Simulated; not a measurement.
The system is SnS.

```xyz
2
Lattice="0.0000 2.9000 2.9000 2.9000 0.0000 2.9000 2.9000 2.9000 0.0000" Properties=species:S:1:pos:R:3 pbc="T T T"
Sn    2.9000    2.9000    2.9000
S     0.0000    0.0000    0.0000
```

Measurements of this composition are mostly on another form, of space group No. 62.

- Program: an electronic-structure code
- Task: relaxation of cell and atoms
- Functional: HSEsol
- Potentials or basis: built-in PAW
- Cutoff: 420 eV (not typed: the program's choice for these potentials)
- k mesh: 4 × 4 × 4
- Occupations: fermi-dirac, width 0.05 eV
- Spin: no spin polarisation

At the start: volume 24.39 Å³/atom.

Q: How do energy, volume and symmetry change on relaxing?

A: It ends after 5 steps and the volume is 22.91 Å³/atom (-6.1 %); space group Fm-3m (No. 225, to 0.05 Å).

Step by step:
| step | energy change (eV) | largest force (eV/Å) | volume (Å³) |
| --- | --- | --- | --- |
| 1 | 0.0000 | 0.0000 | 48.78 |
| 2 | -0.0235 | 0.0000 | 44.16 |
| 3 | -0.0360 | 0.0000 | 45.98 |
| 4 | -0.0362 | 0.0000 | 45.82 |
| 5 | -0.0355 | 0.0000 | 45.82 |

Final structure:
```yaml
crystal:
  lattice:
    - [0.00000, 2.84013, 2.84013]
    - [2.84013, 0.00000, 2.84013]
    - [2.84013, 2.84013, 0.00000]
  atoms:
    - { symbol: Sn, position: [0.50000, 0.50000, 0.50000] }
    - { symbol: S, position: [0.00000, 0.00000, 0.00000] }
```

Caveat: the k mesh is coarse (spacing up to 0.47 Å⁻¹), so the values aren't converged, least of all with exact exchange; the plane-wave basis is chosen anew once the cell has moved, so the energies of steps on either side of that aren't comparable; the PAW data sets come from PBE, with cores solved anew for the run's functional, which leaves a small shift of forces and pressure.

The HSEsol cell relaxation behind this (2 atoms in its input) took 48 s of wall time on one NVIDIA H100 GPU, with 2 threads of AMD EPYC 7R13 (Zen 3). The host was shared, and the program was a development build.
